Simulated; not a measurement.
A run of the program is set up as follows.

The input input.yaml:

```yaml
crystal:
  lattice:
    - [1.3792149729, 0.7962901359, 4.4952460509]
    - [-1.3792149729, 0.7962901359, 4.4952460509]
    - [0.0, -1.5925802718, 4.4952460509]
  atoms:
    - { symbol: Pd, position: [0.0, 0.0, 0.0] }
    - { symbol: Rh, position: [0.5, 0.5, 0.5] }
hamiltonian:
  xc: lda
  pseudopotentials: { kind: paw }
kpoints:
  mp_grid: { grid: [6, 6, 6] }
  band_path:
    path:
      - [[0.0, 0.0, 0.0], [0.5, 0.0, 0.0], [0.5, 0.187585838, -0.187585838]]
      - [[0.812414162, 0.5, 0.187585838], [0.5, 0.5, 0.5], [0.0, 0.0, 0.0], [0.343792919, 0.0, -0.343792919]]
      - [[0.656207081, 0.343792919, 0.0], [0.5, 0.5, 0.0], [0.656207081, 0.656207081, 0.187585838], [0.5, 0.5, 0.5]]
      - [[0.5, 0.0, 0.0], [0.812414162, 0.343792919, 0.343792919]]
    npoints: 14
scf:
  occupations: { method: fermi_dirac, width: 0.05 }
  n_extra_bands: 6
output:
  forces: true
  stress: true
  eigenvalues: true
  fatbands: true
  write_density: true
  write_potential: true
  elf: true
  volumetric_format: npy
```

Potentials or basis: built-in PAW.

The run is started by

```bash
$ dft run input.yaml --threads 2 --pin off --max-ram 5632MiB --backend cpu --events-out ev --progress --plain --runs-dir out
```

Estimate the pressure.

-17.4 GPa.

Predict the band gap on the k mesh.

none (metal or under the smearing width).

Stress tensor (GPa, compression positive):
```
-17.12   0.00   0.00
  0.00 -17.12   0.00
  0.00   0.00 -17.90
```

Caveat: the k mesh is coarse (spacing up to 0.45 Å⁻¹), so the values aren't converged; the PAW data sets come from PBE, with cores solved anew for the run's functional, which leaves a small shift of forces and pressure.

The LDA band structure behind this (2 atoms in its input) took 5 s on 2 threads of Intel Xeon at 2.5 GHz (Skylake/Cascade Lake), with a peak memory of 0.36 GiB. The host was shared, so the time is rough. The program was a development build.
